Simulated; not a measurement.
Input and command of a calculation (plane waves; scalar-relativistic PAW potentials unless the input names others):

```yaml
crystal:
  lattice:
    - [3.0860712803, 0.0, 0.0]
    - [-1.5430356401, 2.6726161265, 0.0]
    - [0.0, 0.0, 4.4221437142]
  atoms:
    - { symbol: W, position: [0.33333333, 0.66666667, 0.7306238667] }
    - { symbol: W, position: [0.66666667, 0.33333333, 0.2693761333] }
    - { symbol: C, position: [0.0, 0.0, 0.0] }
basis:
  ecutwfc: 420
kpoints:
  mp_grid: { grid: [15, 15, 10] }
hamiltonian:
  xc: pbe
scf:
  occupations: { method: gaussian, width: 0.1 }
  max_iter: 2
output:
  forces: true
  eigenvalues: true
  stress: true
```

```bash
dft run input.yaml --threads 1 --pin off --max-ram 1331MiB --backend cpu --events-out ev --progress --plain --runs-dir out
```

Abridged log:
```
Basis set: ecut = 420 eV, 699 PW (Γ), exchange–correlation on 48×48×60 points (8 copies of the dense FFT grid, shifted against one another)
Bands: 20, of which v1, the nominal top of the filled ones, is band 16 counted from 1 (15 counted from 0)
Symmetry: 12 space group operations
k-points: 238 of 2250
SCF iter   1: F=—  HF=-21020.111682 eV  |F-HF|=—  |Δ(HF+E_count)|=         —  Δρ=6.17e-3  dr2=8.80e-3  ethr=1.77e-3  ⟨swp⟩=4.0  Hψ=75724  notcnv=0
automatic band count: the SCF goes on with 24 bands, as 20 were too few: the levels above may hold too much charge
SCF iter   2: F=—  HF=-21020.111146 eV  |F-HF|=—  |Δ(HF+E_count)|=   5.36e-4  Δρ=3.63e-3  dr2=3.28e-3  ethr=2.75e-5  ⟨swp⟩=3.1  Hψ=29259  notcnv=0
```

What should be changed?

The fault is too few SCF iterations (scf.max_iter: not typed → 2, the first being the value of the sound run). Setting it back cures it. The log, from which this was withheld above, says: «Error: did not converge after 2 iterations: dr2 = 3.28e-3 (threshold 1.00e-7), under the density mixer `msr1`, which `scf.mixing.algorithm: auto` chose by the deck's other keys (type `scf.mixing.algorithm: msr1` to keep it); raise `scf.max_iter`, which need not help a stalled SCF, or adjust the mixing (`scf.mixing`) or, under a smearing, its width (`scf.occupations.width` …» The run stopped without converging. A reference run from the same start on usual settings converged with pressure 13.40 GPa, largest force 2.699 eV/Å, no gap on the mesh.

Cost: of two timed runs behind this (inputs of 3 atoms; 1 unconverged or failed), the shorter lasted 16 s of wall time and the longer 21 s, on one thread (processor not recorded). The program was a development build.
